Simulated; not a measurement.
## Eigenvalues along a path: CdAu

```yaml
crystal:
  lattice:
    - [3.36096, 0.00000, 0.00000]
    - [0.00000, 3.36096, 0.00000]
    - [0.00000, 0.00000, 3.36096]
  atoms:
    - { symbol: Cd, position: [0.00000, 0.00000, 0.00000] }
    - { symbol: Au, position: [0.50000, 0.50000, 0.50000] }
```

The base volume is that of a database entry, so it needn't be at zero pressure; the structure needn't be the stable phase, at rest or compressed.

All numbers are PBEsol results (scalar-relativistic) from the program, with a Γ-centred 11×11×11 k mesh, Fermi–Dirac smearing of 0.05 eV, no spin polarisation. Methods: LAPW: all electrons, basis error target 1 meV/atom.

Spin–orbit coupling is left out, which matters for the heavy atoms.

Path points, in fractions of the reciprocal vectors: Γ (0.000, 0.000, 0.000), X (0.000, 0.500, 0.000), M (0.500, 0.500, 0.000), R (0.500, 0.500, 0.500). The distance column jumps between branches of the path. Levels in eV from the Fermi level; bands 21 to 36, counted from the lowest band of the run. The gap is zero, the pressure -4.03 GPa.

```
# k(1/Å) point b21 b22 b23 b24 b25 b26 b27 b28 b29 b30 b31 b32 b33 b34 b35 b36
0.000 Γ -9.41 -9.24 -9.24 -8.54 -8.54 -8.54 -4.77 -4.77 -3.51 -3.51 -3.51 4.77 4.77 4.77 7.89 11.67
0.134 - -9.33 -9.23 -9.21 -8.55 -8.55 -8.54 -4.78 -4.74 -3.56 -3.56 -3.52 4.05 4.93 4.93 8.37 11.64
0.267 - -9.19 -9.16 -9.06 -8.57 -8.57 -8.52 -4.82 -4.68 -3.71 -3.71 -3.55 2.67 5.39 5.39 9.01 11.56
0.401 - -9.14 -9.05 -8.66 -8.59 -8.59 -8.49 -4.87 -4.60 -3.90 -3.90 -3.59 1.20 6.10 6.10 9.35 11.43
0.534 - -9.09 -8.94 -8.61 -8.61 -8.46 -8.12 -4.94 -4.51 -4.11 -4.11 -3.63 -0.20 7.02 7.02 9.56 11.28
0.668 - -9.03 -8.83 -8.63 -8.63 -8.43 -7.49 -5.00 -4.49 -4.28 -4.28 -3.68 -1.40 8.10 8.10 9.79 11.14
0.801 - -8.99 -8.76 -8.65 -8.65 -8.41 -6.86 -5.04 -4.59 -4.39 -4.39 -3.71 -2.23 9.30 9.30 10.15 11.04
0.935 X -8.98 -8.73 -8.65 -8.65 -8.41 -6.54 -5.06 -4.71 -4.43 -4.43 -3.72 -2.53 10.40 10.40 10.58 10.85
1.068 - -8.97 -8.72 -8.71 -8.66 -8.43 -6.41 -5.01 -4.96 -4.39 -4.12 -3.72 -2.52 8.83 9.20 10.48 10.85
1.202 - -8.95 -8.86 -8.70 -8.65 -8.50 -6.06 -5.26 -4.88 -4.28 -3.71 -3.66 -2.48 7.10 7.56 10.72 10.85
1.335 - -9.03 -8.95 -8.74 -8.60 -8.54 -5.56 -5.49 -4.68 -4.13 -3.71 -3.17 -2.42 5.41 6.04 10.85 11.07
1.469 - -9.19 -8.97 -8.79 -8.70 -8.40 -5.65 -5.02 -4.36 -3.96 -3.70 -2.65 -2.32 3.79 4.66 10.84 11.13
1.602 - -9.31 -8.99 -8.83 -8.79 -8.27 -5.74 -4.67 -3.83 -3.82 -3.70 -2.15 -2.13 2.30 3.49 10.83 11.18
1.736 - -9.39 -9.00 -8.86 -8.85 -8.18 -5.77 -4.51 -3.73 -3.69 -3.31 -1.82 -1.70 1.04 2.65 10.82 11.22
1.869 M -9.42 -9.01 -8.87 -8.87 -8.15 -5.78 -4.46 -3.69 -3.69 -3.12 -1.52 -1.52 0.40 2.32 10.81 11.24
2.058 - -9.37 -9.00 -8.85 -8.83 -8.21 -5.77 -4.56 -3.76 -3.68 -3.41 -2.63 -1.05 1.10 3.12 10.72 11.18
2.247 - -9.23 -8.98 -8.81 -8.72 -8.38 -5.91 -4.84 -3.93 -3.86 -3.86 -3.67 -0.09 1.48 5.31 9.87 11.08
2.436 - -9.05 -8.99 -8.74 -8.61 -8.59 -6.74 -4.88 -4.33 -4.23 -4.06 -3.64 1.07 1.76 7.96 8.51 11.02
2.625 - -9.05 -8.89 -8.85 -8.67 -8.51 -7.77 -4.78 -4.49 -4.27 -4.04 -3.60 2.23 2.29 7.13 10.17 11.53
2.814 - -9.13 -9.05 -8.90 -8.60 -8.50 -8.46 -4.78 -4.65 -3.92 -3.86 -3.55 2.99 3.46 5.93 10.14 12.68
3.003 - -9.26 -9.20 -9.19 -8.56 -8.55 -8.53 -4.77 -4.74 -3.62 -3.62 -3.52 4.04 4.39 5.08 8.87 11.82
3.191 Γ -9.41 -9.24 -9.24 -8.54 -8.54 -8.54 -4.77 -4.77 -3.51 -3.51 -3.51 4.77 4.77 4.77 7.89 11.67
3.423 - -9.18 -9.18 -9.18 -8.57 -8.57 -8.51 -4.75 -4.75 -3.71 -3.58 -3.58 4.02 4.54 4.54 9.41 12.07
3.654 - -9.02 -9.02 -8.79 -8.63 -8.63 -8.19 -4.67 -4.67 -4.08 -3.77 -3.77 3.13 4.02 4.02 12.29 12.91
3.885 - -8.84 -8.81 -8.81 -8.72 -8.72 -7.21 -4.51 -4.51 -4.09 -4.02 -4.02 2.58 3.47 3.47 10.79 11.56
4.117 - -9.01 -8.84 -8.84 -8.58 -8.58 -6.26 -4.63 -4.63 -3.93 -3.93 -3.26 2.27 3.11 3.11 7.66 9.52
4.348 - -9.08 -8.93 -8.93 -8.37 -8.37 -5.74 -5.02 -5.02 -3.53 -3.53 -1.51 2.12 3.10 3.10 5.22 7.66
4.579 - -9.04 -8.98 -8.98 -8.20 -8.20 -5.54 -5.37 -5.37 -3.21 -3.21 0.67 2.11 3.48 3.48 3.75 6.11
4.810 R -9.00 -9.00 -9.00 -8.14 -8.14 -5.51 -5.51 -5.51 -3.08 -3.08 1.85 2.16 3.93 3.93 3.93 5.27
4.999 - -9.03 -8.99 -8.98 -8.20 -8.16 -5.53 -5.42 -5.41 -3.20 -3.13 1.16 1.99 3.14 3.62 4.18 5.37
5.188 - -9.10 -8.95 -8.94 -8.37 -8.23 -5.56 -5.20 -5.16 -3.52 -3.27 -0.18 0.79 3.45 3.78 4.89 5.69
5.377 - -9.14 -8.90 -8.86 -8.57 -8.35 -5.56 -4.97 -4.94 -3.93 -3.51 -1.33 -0.60 4.36 4.43 5.94 6.23
5.566 - -9.09 -8.83 -8.74 -8.74 -8.48 -5.50 -5.15 -4.71 -4.35 -3.70 -2.05 -1.87 5.32 5.75 7.03 7.21
5.755 - -8.95 -8.87 -8.75 -8.62 -8.57 -5.72 -5.35 -4.72 -4.55 -3.72 -2.96 -2.38 6.68 7.31 8.09 8.57
5.943 - -8.95 -8.76 -8.70 -8.68 -8.46 -6.30 -5.06 -4.97 -4.46 -3.86 -3.72 -2.50 8.43 9.05 9.40 9.81
6.132 X -8.98 -8.73 -8.65 -8.65 -8.41 -6.54 -5.06 -4.71 -4.43 -4.43 -3.72 -2.53 10.40 10.40 10.58 10.85
7.454 R -9.00 -9.00 -9.00 -8.14 -8.14 -5.51 -5.51 -5.51 -3.08 -3.08 1.85 2.16 3.93 3.93 3.93 5.27
7.588 - -9.02 -8.99 -8.99 -8.18 -8.14 -5.53 -5.46 -5.46 -3.16 -3.08 1.55 2.16 3.26 3.26 4.49 5.47
7.721 - -9.07 -8.97 -8.97 -8.31 -8.14 -5.57 -5.29 -5.29 -3.38 -3.09 1.10 2.17 2.22 2.22 5.70 6.06
7.855 - -9.16 -8.95 -8.95 -8.49 -8.14 -5.63 -5.03 -5.03 -3.69 -3.10 0.77 1.20 1.20 2.20 6.96 7.19
7.988 - -9.25 -8.92 -8.92 -8.69 -8.14 -5.69 -4.68 -4.68 -3.99 -3.10 0.25 0.25 0.58 2.24 8.07 8.82
8.122 - -9.34 -8.89 -8.89 -8.86 -8.15 -5.74 -4.27 -4.27 -4.24 -3.11 -0.59 -0.59 0.47 2.28 9.27 10.32
8.255 - -9.40 -8.97 -8.88 -8.88 -8.15 -5.77 -4.40 -3.88 -3.88 -3.12 -1.24 -1.24 0.42 2.31 10.34 10.99
8.389 M -9.42 -9.01 -8.87 -8.87 -8.15 -5.78 -4.46 -3.69 -3.69 -3.12 -1.52 -1.52 0.40 2.32 10.81 11.24
```

The run behind this (2 atoms in its input) took 34 s of wall time on one thread of Intel Xeon Platinum 8259CL (Skylake/Cascade Lake), with a peak memory of 0.46 GiB. The command was `dft run input.yaml --threads 1 --pin off --max-ram 2048MiB --backend cpu --events-out ev --progress --plain --runs-dir out`. The host was shared, and the program was a development build.
